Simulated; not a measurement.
**A vibration from a frozen displacement in BaTiO3**

Level of theory: DFT PBE+U, scalar-relativistic, plane waves, PAW. Settings: plane waves to 420 eV, k-mesh 6×6×6 (Γ-centred), Gaussian smearing 0.05 eV. Spin–orbit coupling is left out, which matters for the heavy elements here. U_eff on d shells: Ti 4 eV. No spin polarisation. Energies are free energies at this smearing, counted from the undisturbed cell; pressure is positive in compression.

The starting cell (relaxed at this level; it needn't be the usual structure):

```
CELL_PARAMETERS angstrom
4.00822 0.00000 0.00000
0.00000 2.87328 2.88592
0.00000 -2.87328 2.88592
ATOMIC_POSITIONS crystal
Ba 0.00000 0.00808 0.00808
Ti 0.50000 0.51971 0.51971
O 0.00000 0.49163 0.49163
O 0.50000 0.49381 0.98300
O 0.50000 0.98300 0.49381
```

Atom 2 (Ti) is moved by x along the Cartesian unit vector (0.000, 0.671, -0.742); the cell and all other atoms stay fixed. The cell's volume is 66.47 Å³; the moved atoms weigh 47.867 u together and the others 185.324 u.

```
  x (Å)  ΔE (meV/cell) total force on the moved atoms along the move (eV/Å) pressure (GPa)
-0.3000         951.58                                                8.9330         11.6558
-0.1800         241.21                                                3.4392          5.0848
-0.0600          17.64                                                0.6590          1.1906
 0.0000           0.00                                               -0.0051          0.0084
 0.1200          34.73                                               -0.4263         -1.1614
 0.2400          91.75                                               -0.5892         -0.9000
```

What frequency belongs to this motion?

The force constant is k = −dF/dx = 8.549 eV/Å², from the parabola through x = -0.0600, 0 and 0.1200. In every cell the moved atoms swing against the rest, so the mass is μ = m₁m₂/(m₁ + m₂) = 38.041 u, and ν̃ = 521.5 cm⁻¹ × √(|k|/μ) = 247 cm⁻¹. Steps this long are already anharmonic: the energies of the same points give k = 6.481 eV/Å², so the harmonic k is uncertain by that gap or more. The pattern needn't be a normal mode: ν̃² is then a weighted mean of the squared nonzero frequencies at the zone centre of this cell, taken without macroscopic field, so it lies between the lowest and the highest of them.

How far does the harmonic law reach?

At x = -0.300 Å, kx²/2 = 384.69 meV against the computed 951.58 meV (+147.4 %): the well stiffens in this direction at large amplitude.

Many cubic perovskites lower their energy by tilts or polar distortions; a scan of this one displacement doesn't rule them out.

Run times: 5 of the runs behind this (PBE+U single point; inputs of 5 atoms) took 17 to 24 s of wall time each (median 23 s), on one thread of Arm Neoverse V2. Launch command: `dft run input.yaml --threads 1 --pin off --max-ram 2560MiB --backend cpu --events-out ev --progress --plain --runs-dir out`. The hosts were shared with other jobs. The program was a development build.
